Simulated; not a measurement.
Theory: DFT PBE, scalar-relativistic, plane waves, PAW.

Cutoff 420 eV; k points 6×10×6 on the computed 8-atom cell (Γ-centred); Gaussian smearing, width 0.10 eV; no spin polarisation.

```xyz
8
Lattice="5.8859 -0.0150 -0.0140 -0.0085 3.3568 0.0162 -0.0152 0.0311 6.4508" Properties=species:S:1:pos:R:3 pbc="T T T"
P     4.6905    2.4065    3.8985
P     1.2630    0.8737    2.5416
P     4.1898    0.8562    0.8963
P     1.6677    2.4654    5.7525
W     0.0439    2.5943    1.2682
W     0.0258    0.9291    5.1734
W     2.8066    0.7567    4.2086
W     2.8754    2.6248    2.0869
```

**Question.** Is this geometry at equilibrium? Which atom feels the largest force?

**Answer.** It isn't. Atom 7 (W) feels (1.78, 0.47, 3.38) eV/Å, 3.848 eV/Å in size.

**Question.** Give all forces and the stress.

**Answer.**
| atom | Fx | Fy | Fz |
| --- | --- | --- | --- |
| P1 | -1.421 | 1.461 | -1.916 |
| P2 | -2.338 | 0.735 | 0.565 |
| P3 | 1.150 | 0.777 | -2.557 |
| P4 | 0.819 | 1.128 | 1.391 |
| W5 | -0.551 | -0.699 | -1.295 |
| W6 | -0.563 | -2.297 | 2.027 |
| W7 | 1.782 | 0.467 | 3.378 |
| W8 | 1.122 | -1.572 | -1.594 |
Stress (GPa, compression positive):
```
 1.94 -0.31  6.08
-0.31  2.97 -1.37
 6.08 -1.37  0.48
```

Spin–orbit coupling is left out, which can shift energies with elements as heavy as these.

Cost: 1 run of about 0.59 core-minutes, on AMD EPYC 9R45 (Zen 5) (shared hosts).